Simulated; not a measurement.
# ScB$_{2}$: zone-centre modes under pressure

ScB$_{2}$, P6/mmm, a = 3.125 Å, c = 3.488 Å. The structure is a COD entry; whether it is the stable form wasn't checked. The program: PBEsol, PAW, 420 eV, Γ-centred 18×18×12 mesh on 3 atoms, Fermi-Dirac smearing 0.15 eV; no spin polarisation. Cell and atoms are relaxed at each pressure with the symmetry kept; optical modes at Γ by linear response, in cm⁻¹, matched by rank (the highest 3 distinct ones).

| P (GPa) | V (Å³/atom) | ω1 | ω2 | ω3 |
| --- | --- | --- | --- | --- |
| 0 | 9.834 | 435.4 | 615.2 | 778.0 |
| 3 | 9.691 | ? | ? | ? |
| 10 | 9.391 | 474.8 | 638.4 | 829.2 |

Get each mode's Grüneisen parameter γ = −d ln ω/d ln V from the other rows and predict the missing frequencies.

ln(V/V0) = 0.0000, -0.0146, -0.0461; a line through ln(ω/ω0) of the 2 known rows gives ω1: γ = 1.879, predicted 447.5, computed 447.9; ω2: γ = 0.803, predicted 622.5, computed 622.6; ω3: γ = 1.383, predicted 793.9, computed 794.2. The worst miss is 0.1 %, or 3 % of the shift under pressure, so a constant γ serves at that level. In a metal these frequencies hang on the mesh and smearing.

Time and hardware: 3 timed runs behind this (PBEsol phonon) needed 70 to 71 s of wall time each, on one thread of Arm Neoverse V2. Launch command: `dft run input.yaml --threads 1 --pin off --max-ram 3072MiB --backend cpu --events-out ev --progress --plain --runs-dir out`. The hosts were shared, and the program was a development build.
